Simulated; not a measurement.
# TiPd2: band structure with PBEsol

TiPd2:

```xyz
3
Lattice="-1.6374 1.6374 4.3882 1.6374 -1.6374 4.3882 1.6374 1.6374 -4.3882" Properties=species:S:1:pos:R:3 pbc="T T T"
Pd    0.0000    0.0000    3.0115
Pd    0.0000    0.0000    5.7650
Ti    0.0000    0.0000    0.0000
```

The cell comes from a database or a generator and needn't be the stable form of this composition.

* Program: an electronic-structure code
* Task: band structure
* Functional: PBEsol
* Potentials or basis: all-electron LAPW, relativistic spinors
* Cutoff: 248 eV (chosen from the basis error)
* Basis error allowed: 0.002 eV/atom
* k mesh: 8 × 8 × 8
* Occupations: fermi-dirac, width 0.05 eV
* Spin: spin-orbit coupling, no magnetisation

| Item | Value |
| --- | --- |
| Pressure | -8.4 GPa |
| Largest force | 0.086 eV/Å |
| Band gap along the path | none (metal or under the smearing width) |

Forces on the atoms (eV/Å):
```
Pd   0.000  0.000  0.086
Pd   0.000  0.000 -0.086
Ti   0.000  0.000  0.000
```

Stress tensor (GPa, compression positive):
```
-8.11  0.00  0.00
 0.00 -8.11  0.00
 0.00  0.00 -8.96
```

Levels at the corners of the path, in eV from the Fermi level:
```
point  band 64  band 65  band 66  band 67  band 68  band 69  band 70  band 71  band 72  band 73
    Γ    -2.22    -1.38    -1.38    -0.46    -0.46     0.90     0.90     0.94     0.94     0.97
    X    -1.13    -0.93    -0.93    -0.89    -0.89     0.47     0.47     1.56     1.56     1.62
    Y    -1.32    -0.96    -0.96    -0.86    -0.86     0.75     0.75     1.56     1.56     1.64
    S    -1.19    -0.78    -0.78    -0.63    -0.63     0.11     0.11     1.11     1.11     1.58
    Γ    -2.22    -1.38    -1.38    -0.46    -0.46     0.90     0.90     0.94     0.94     0.97
    Z    -1.83    -1.62    -1.62    -0.66    -0.66     0.56     0.56     1.77     1.77     1.84
   S1    -1.19    -0.78    -0.78    -0.63    -0.63     0.11     0.11     1.11     1.11     1.58
    N    -1.18    -0.94    -0.94     0.10     0.10     0.75     0.75     1.34     1.34     1.45
```

Run time: 2 min on 2 threads of Intel(R) Xeon(R) 6975P-C (Granite Rapids) (shared host), peak memory 1.1 GiB.

Caveat: the k mesh is thin for a metal, which can move the energy by tens of meV per atom.
